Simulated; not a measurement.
# VO2: from the listed structure to its properties, part 4 of 4

The task, for VO2: find the equilibrium cell and compute bands, density of states and charges.

DFT r2SCAN, scalar-relativistic, plane waves, PAW.

**5. Variant: xc rpbe, dr2_threshold 1.0e-05, ecutwfc left out**

The COD entry's cell or inner coordinates are ideal or old and differ from later refinements, so a difference from it is no clean test against experiment.

The input, input.yaml:

```yaml
crystal:
  lattice:
    - [4.5406265658, 0.0, 0.0]
    - [0.0, 4.5406265658, 0.0]
    - [0.0, 0.0, 2.8298405836]
  atoms:
    - { symbol: V, position: [0.0, 0.0, 0.0], spin: 0.98 }
    - { symbol: V, position: [0.5, 0.5, 0.5], spin: 0.98 }
    - { symbol: O, position: [0.3003240502, 0.3003240502, 0.0] }
    - { symbol: O, position: [0.1996759498, 0.8003240502, 0.5] }
    - { symbol: O, position: [0.6996759498, 0.6996759498, 0.0] }
    - { symbol: O, position: [0.8003240502, 0.1996759498, 0.5] }
kpoints:
  mp_grid: { grid: [8, 8, 12] }
hamiltonian:
  xc: rpbe
scf:
  occupations: { method: gaussian, width: 0.1 }
  convergence: { dr2_threshold: 1.0e-05 }
output:
  forces: true
  eigenvalues: true
  stress: true
magnetization:
  spin_polarized: true
```

Launch:

```
dft run input.yaml --threads 2 --pin off --max-ram 5120MiB --backend cpu --events-out ev --progress --plain --runs-dir out
```

What it wrote:

```text
Warning: scf.convergence.dr2_threshold = 1e-5 eV is looser than this run's default, which is 1e-7 eV or tighter. The error in the forces grows as the threshold's square root, so leave the key out unless less accurate forces are enough
Warning: output.stress: scf.convergence.dr2_threshold = 1e-5 eV is looser than the 6e-10 eV advised for a printed stress (1e-10 eV for each atom of the cell: 6). What an SCF threshold leaves in a stress goes as its square root, and in the free energy as the threshold itself, and one threshold admits the most on a small cell: of the crystals measured, under no hybrid functional and no lock of the moments, on runs that ended without the residual-converged pass, on stresses that held no estimate of that error, the worst erred by over 100 MPa in a component at 1e-7 eV an atom and by under 5 at 1e-10. Set scf.convergence.dr2_threshold to 6e-10 eV or tighter. The threshold is an SCF's pass mark: one that does not reach it within its budget of iterations ends unconverged, or closes short of it on a stop that the run arms, and scf.convergence.dr2_threshold's page says what that costs each kind of run
Warning: RAYON_NUM_THREADS=2 ignored (pool sized by the plan → 2); use --threads N
Engine: dft, aarch64-unknown-linux-gnu
Pseudopotentials: kind: paw
Pseudopotential: V, paw, valence charge 13, recommended cutoff 420 eV (normal), V.paw
Pseudopotential: O, paw, valence charge 6, recommended cutoff 420 eV (normal), O.paw
Functional definition: RPBE
  parameter kappa = 0.804
  parameter beta = 0.06672455060314922
  exchange = rpbe_x(kappa = kappa, mu = beta*pi^2/3)
  correlation = pbe_c(beta = beta)
Crystal: 6 atoms, lattice volume = 58.344 Å³
Basis set: ecut = 420 eV, 1137 PW (Γ), exchange–correlation on 64×64×40 points (8 copies of the dense FFT grid, shifted against one another)
Bands: 32, of which v1, the nominal top of the filled ones, is band 25 counted from 1 (24 counted from 0)
Symmetry: 16 space group operations
Space group: P42/mnm (ITA 136), of the structure as read, at distance tolerance 3.9e-5 Å
Magnetic group: BNS 136.495 (UNI 1155), of the structure as read, at distance tolerance 3.9e-5 Å
k-points: 105 of 768
Non-local potential: V, projectors of the file, l = 0: 3, l = 1: 2, l = 2: 3, l = 3: 1
Non-local potential: O, projectors of the file, l = 0: 2, l = 1: 2, l = 2: 1
PAW form: soft (Blöchl's): semilocal exchange-correlation on the pseudo side does not see the compensation charge
PAW frozen core: V, regenerated for the run's functional, and the local potential with it (the file was generated under x = pbe(κ = 0.804, μ = 0.2195149727645171), c = pbe(β = 0.06672455060314922))
PAW frozen core: O, regenerated for the run's functional, and the local potential with it (the file was generated under x = pbe(κ = 0.804, μ = 0.2195149727645171), c = pbe(β = 0.06672455060314922))
PAW one-centre angular grid: V, 590 points (default); XC on 64 Gauss nodes
PAW one-centre angular grid: O, 110 points (default); XC on 64 Gauss nodes
Initial density: superposition of atomic densities (chi_scale 0.1, normalization cell, long waves kept (reshape's long-wave potential 0.00 eV rms))
Starting moments: Σ|m| = 1.96 μB on 2 of 6 sites
Initial wavefunctions: pseudopotential atomic-orbital guess
Functional: x = rpbe, c = pbe(β = 0.06672455060314922)
SCF iter   1: F=—  HF=-8114.860517 eV  |F-HF|=—  |Δ(HF+E_count)|=         —  Δρ=3.42e-2 (↑2.90e-2 ↓3.42e-2)  dr2=1.71e0  dr2_m=1.13e-1  M=1.994 μB ∫|m|=2.246 μB  β_m=0.30  ethr=3.10e-3  ⟨swp⟩=5.6  Hψ=23143  notcnv=0
Mixer restart at iter 1: flushing history
preconditioner: auto → Kerker (q_TF=auto, 2.659 Å⁻¹)  [metal: Δε(μ)=0.003 eV  Ē_g=9.917 eV  σ=0.100 eV  W_gap=0.02  n_scr=18 (ndim 8)  ℏωp=28.3 eV  f_vac=0.000  D(μ)=3.42/eV (n_scr^D=38)]
spin=Collinear: Kerker preconditioning applied to the charge; magnetization (m = ρ↑ − ρ↓) channel mixes plain (no charge-response kernel on spin).
SCF iter   2: F=—  HF=-8114.209734 eV  |F-HF|=—  |Δ(HF+E_count)|=   6.51e-1  Δρ=2.37e-2 (↑2.37e-2 ↓2.26e-2)  dr2=8.88e-1  dr2_m=6.91e-2  M=1.998 μB ∫|m|=2.304 μB  β_m=0.55  ethr=3.10e-3  ⟨swp⟩=2.0  Hψ=9495  notcnv=0  defer=262
SCF iter   3: F=—  HF=-8114.338191 eV  |F-HF|=—  |Δ(HF+E_count)|=   1.28e-1  Δρ=1.04e-2 (↑1.04e-2 ↓9.37e-3)  dr2=2.61e-1  dr2_m=7.82e-3  M=2.000 μB ∫|m|=2.404 μB  β_m=0.71  ethr=1.78e-3  ⟨swp⟩=2.0  Hψ=10401  notcnv=0  defer=262
SCF iter   4: F=—  HF=-8114.321471 eV  |F-HF|=—  |Δ(HF+E_count)|=   1.67e-2  Δρ=3.86e-3 (↑3.86e-3 ↓3.58e-3)  dr2=3.53e-2  dr2_m=4.69e-4  M=2.000 μB ∫|m|=2.475 μB  β_m=0.86  ethr=5.22e-4  ⟨swp⟩=2.5  Hψ=12561  notcnv=0  defer=242
SCF iter   5: F=—  HF=-8114.350168 eV  |F-HF|=—  |Δ(HF+E_count)|=   2.87e-2  Δρ=2.55e-3 (↑2.55e-3 ↓1.65e-3)  dr2=8.69e-3  dr2_m=1.84e-4  M=2.000 μB ∫|m|=2.476 μB  β_m=0.93  ethr=7.06e-5  ⟨swp⟩=2.0  Hψ=12040  notcnv=0  defer=252
SCF iter   6: F=—  HF=-8114.355316 eV  |F-HF|=—  |Δ(HF+E_count)|=   5.15e-3  Δρ=8.87e-4 (↑8.87e-4 ↓6.56e-4)  dr2=1.28e-3  dr2_m=1.58e-5  M=2.000 μB ∫|m|=2.474 μB  β_m=0.96  ethr=1.74e-5  ⟨swp⟩=2.0  Hψ=12898  notcnv=0  defer=252
SCF iter   7: F=—  HF=-8114.356314 eV  |F-HF|=—  |Δ(HF+E_count)|=   9.98e-4  Δρ=3.97e-4 (↑3.97e-4 ↓3.70e-4)  dr2=3.66e-4  dr2_m=1.16e-6  M=2.000 μB ∫|m|=2.473 μB  β_m=0.98  ethr=2.56e-6  ⟨swp⟩=2.1  Hψ=9585  notcnv=0  defer=252
SCF iter   8: F=—  HF=-8114.356439 eV  |F-HF|=—  |Δ(HF+E_count)|=   1.25e-4  Δρ=6.41e-5 (↑6.41e-5 ↓3.93e-5)  dr2=4.44e-6  dr2_m=3.56e-7  M=2.000 μB ∫|m|=2.471 μB  β_m=0.99  ethr=7.32e-7  ⟨swp⟩=2.2  Hψ=10350  notcnv=0  defer=252
iter 9 met the thresholds in force, and the SCF goes on: an eigenvalue changes by 1.07 meV, over its tolerance of 0.50 meV (output.eigenvalues, Limitations)
SCF iter   9: F=-8114.356446 eV  HF=-8114.356446 eV  |F-HF|=2.16e-7  |Δ(HF+E_count)|=   6.61e-6  Δρ=1.41e-5 (↑1.41e-5 ↓1.05e-5)  dr2=2.64e-7  dr2_m=6.12e-9  M=2.000 μB ∫|m|=2.470 μB  β_m=1.00  ethr=8.87e-9  ⟨swp⟩=5.1  Hψ=23801  notcnv=0
SCF iter  10: F=-8114.356446 eV  HF=-8114.356446 eV  |F-HF|=1.36e-7  |Δ(HF+E_count)|=   3.57e-7  Δρ=1.05e-5 (↑1.05e-5 ↓7.15e-6)  dr2=1.72e-7  dr2_m=1.92e-9  M=2.000 μB ∫|m|=2.470 μB  ethr=5.28e-10  ⟨swp⟩=1.6  Hψ=20708  notcnv=0
SCF 1 converged in 10 iterations: F = -8114.356446 eV  dr2 = 1.72e-7
SCF converged after 10 iterations
an eigenvalue changed by more than its tolerance at an iteration that met the thresholds in force, so the SCF went on 1 time: the last check found none over its tolerance
Magnetization: 2.0000 μB (26.0000 up, 24.0000 down)
Absolute magnetization: 2.4702 μB (∫|ρ↑−ρ↓|, with the PAW one-centre terms)
Spin contamination: 0.0440 ħ² per cell (⟨S²⟩ above its minimum at these occupations)
Per-site moments (μB) at R_I (Å): [(0.8347786569190725, 0.7876527479348925), (0.8347786569190715, 0.7876527479348923), (-0.0520565504154245, 0.7876527479348923), (-0.05205655041542453, 0.7876527479348925), (-0.05205655041542457, 0.7876527479348925), (-0.05205655041542447, 0.7876527479348925)]
Free energy (F): -8114.356446 eV
Harris-Foulkes:  -8114.356446 eV  (|F-HF|=1.36e-7)
Internal energy: -8114.341093 eV  (E = F + TS)
E sigma→0 (E₀):  -8114.348769 eV
Entropy (-TS):   -0.015353 eV (-2.559 meV/atom)
Fermi energy:    11.384378 eV
--- Per-component energies (eV) ---
  E_band       = -430.215784
  E_kinetic    = 1374.767103
  E_local      = -3543.579478  (includes V_loc(G=0)·N_el)
  E_nonlocal   = 86.621150
  E_hartree    = 1442.814286
  E_xc         = -558.212412
  E_vxc        = -708.474521  (∫ρ·V_xc dr)
  E_paw        = -2866.126008  (= ΣΔE_a)
  E_vpaw       = -525.177184  (= ΣTr[D̂ρ^β])
  E_aug_tail   = 0.010270  (compensation charges beyond the density's cutoff)
  E_ewald      = -4050.448696
  E_core_change = -0.187308  (= ΣΔE_core)
  E_smearing   = -0.015353  (= −TS)
  E_closure    = -0.000000  (closes the sum)
  Σ components = -8114.356446   (vs F -8114.356446, Δ=0.00e0)
--- Forces (eV/Å), atoms counted from 1 ---
  atom   1  V      0.00000000    -0.00000000     0.00000000
  atom   2  V      0.00000000     0.00000000     0.00000000
  atom   3  O     -0.11351217    -0.11351217     0.00000000
  atom   4  O      0.11351217    -0.11351217     0.00000000
  atom   5  O      0.11351217     0.11351217     0.00000000
  atom   6  O     -0.11351217     0.11351217     0.00000000
  max |Σ_I F_I| component: 2.78e-17 eV/Å
--- Stress (GPa, compression-positive) ---
       11.302896       0.000000       0.000000
        0.000000      11.302896       0.000000
        0.000000       0.000000      10.931076
  P = ⅓ Tr σ = 11.1790 GPa (111.790 kbar)
--- Band table (eV; the first three rows and the last of 210) ---
  k-point 0 ↑: bands = ["-54.8264", "-54.8168", "-28.6000", "-28.6000", "-28.5081", "-28.5081", "-28.5058", "-28.4847", "-8.8482", "-7.4044", "-6.8729", "-6.8729", "3.5096", "4.0901", "4.5196", "5.8729", "5.8729", "6.9295", "6.9295", "7.8831", "9.2762", "9.4222", "9.4222", "9.8228", "10.3545", "10.6252", "11.0235", "11.0235", "11.1299", "13.2557", "13.3281", "15.5463"]
  k-point 1 ↑: bands = ["-54.8239", "-54.8147", "-28.5949", "-28.5949", "-28.5300", "-28.5098", "-28.5063", "-28.5063", "-8.7735", "-7.3668", "-6.8974", "-6.8974", "3.6184", "4.1699", "4.6067", "5.7077", "5.7077", "7.1448", "7.1448", "7.5951", "8.8275", "9.1912", "9.1912", "9.8314", "10.6501", "10.7360", "11.0454", "11.1996", "11.1996", "13.2775", "13.3725", "15.4331"]
  k-point 2 ↑: bands = ["-54.8170", "-54.8087", "-28.5955", "-28.5807", "-28.5807", "-28.5779", "-28.5016", "-28.5016", "-8.5613", "-7.2690", "-6.9648", "-6.9648", "3.9240", "4.3893", "4.8649", "5.4587", "5.4587", "6.9384", "7.5293", "7.5293", "7.9987", "8.6680", "8.6680", "9.7876", "10.8713", "10.9527", "11.0978", "11.5602", "11.5602", "13.1278", "13.6530", "15.2057"]
  k-point 104 ↓: bands = ["-53.6660", "-53.6660", "-27.7949", "-27.7949", "-27.3959", "-27.3959", "-27.3578", "-27.3578", "-7.4150", "-7.4150", "-7.1803", "-7.1803", "4.8745", "4.8745", "4.8761", "4.8761", "6.1219", "6.1219", "6.6640", "6.6640", "8.4342", "8.4342", "9.0725", "9.0725", "12.4950", "12.4950", "12.9462", "12.9462", "13.2014", "13.2014", "15.5450", "15.5450"]
```

It took 15 s on 2 threads of Arm Neoverse V2, shared host; peak memory 0.56 GiB.

| run | ending | energy change | pressure (GPa) | gap (eV) | abs. moment (μB) | force (eV/Å) | cycles | time |
| --- | --- | --- | --- | --- | --- | --- | --- | --- |
| step 4 | converged | - | 0.0 | 0.00 | 2.68 | 0.00 | - | 90 s |
| variant | converged | not comparable | 11.2 | 0.00 | 2.47 | 0.16 | 10 | 15 s |

A change of functional puts the total energy on another scale; the pressure goes from 0.0 to 11.2 GPa, the absolute moment goes from 2.68 to 2.47 μB and the largest force goes from 0.00 to 0.16 eV/Å. The cutoff changed too.

**6. Results**

This closing draws on all 4 parts. Changes of volume or cell count from the first structure of part 1.

| quantity | value |
| --- | --- |
| relaxed cell | a = 4.541 Å, b = 4.541 Å, c = 2.830 Å, α = 90.00°, β = 90.00°, γ = 90.00° |
| space group (0.01 Å) | P4_2/mnm (No. 136) |
| volume | 9.72 Å³/atom |
| formation energy (elements from runs with the same settings, not shown) | -2.62 eV/atom |
| total moment | 2.00 μB/cell |
| gap | none (metal) |
| states at the Fermi level | 2.56 per eV per cell |
| Bader charges | V +2.20, O -1.10 e |
| step 5, run with xc rpbe, dr2_threshold 1.0e-05, ecutwfc left out (against step 4) | converged; the pressure goes from 0.0 to 11.2 GPa; the absolute moment goes from 2.68 to 2.47 μB |

Relaxation lowered the volume by 0.9 %. The shape changed too: the edges of the input's cell moved by +0.2, +0.2, -1.4 %. Bands cross the Fermi level: a metal at this level of theory. Of the projected weight within 0.25 eV of the Fermi level, the largest part is V 3d (79 %). Bader charges reach 2.2 e, so charge transfer in this metal is strong. Other magnetic orders or occupations could lie lower; they were not searched in full. 
